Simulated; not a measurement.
## MnSe under changes of volume

One of the cells (20.443 Å³/atom); the others are scaled copies at fixed shape and fractional positions:

```
Se Mn
1.0
     0.00000    2.73429    2.73429
     2.73429    0.00000    2.73429
     2.73429    2.73429    0.00000
Se Mn
1 1
Direct
  0.50000 0.50000 0.50000
  0.00000 0.00000 0.00000
```

The cell is a database's computed one.

```yaml
Program: an electronic-structure code
Functional: PBE
Potentials_or_basis: built-in PAW
Cutoff: "420 eV (not typed: the program's choice for these potentials)"
k_mesh: 8 × 8 × 8
Occupations: fermi-dirac, width 0.05 eV
Spin: collinear spin, ferromagnetic start
Starting_moments: "[0.0, 4.0] μB"
```

```tsv
volume (Å³/atom)	energy over the lowest point (meV/atom)	pressure (GPa)	moment (μB per cell)
19.216	1.91	1.4	4.65
19.625	0.00	-0.1	4.67
20.034	?	?	?
20.443	7.33	-2.5	4.71
20.851	15.08	-3.4	4.75
21.260	24.76	-4.1	4.79
21.669	36.04	-4.7	4.83
```

Task: What does the run at 20.034 Å³/atom give?

Result: Energy over the lowest point 2.00 meV/atom; pressure -1.4 GPa; moment 4.68 μB per cell.

Worked out: A Birch-Murnaghan fit of order 3 (a polynomial in V^(-2/3)) to the other rows has its minimum at 19.60 Å³/atom with B0 = V·E''(V) = 75 GPa (rough, since the energies scatter). It gives 2.08 meV/atom at 20.034 Å³/atom, against the run's 2.00, and -dE/dV = -1.5 GPa, against -1.4. A parabola through the other rows of the moment, of slope 0.0592 μB per Å³/atom there, gives 4.69 μB, against the run's 4.68.

Energies are extrapolated to zero smearing.

Caveats: a cell with one magnetic atom can't hold antiferromagnetic order, which such compounds often take.

Time and hardware: 7 timed runs behind this (PBE single point; inputs of 2 atoms) took 3.1 to 7.8 s of wall time each (median 5.2 s), on one thread of Intel Xeon at 2.3 GHz. Launch command: `dft run input.yaml --threads 1 --pin off --max-ram 3584MiB --backend cpu --events-out ev --progress --plain --runs-dir out`. The hosts were shared, so the times are rough. The program was a development build.
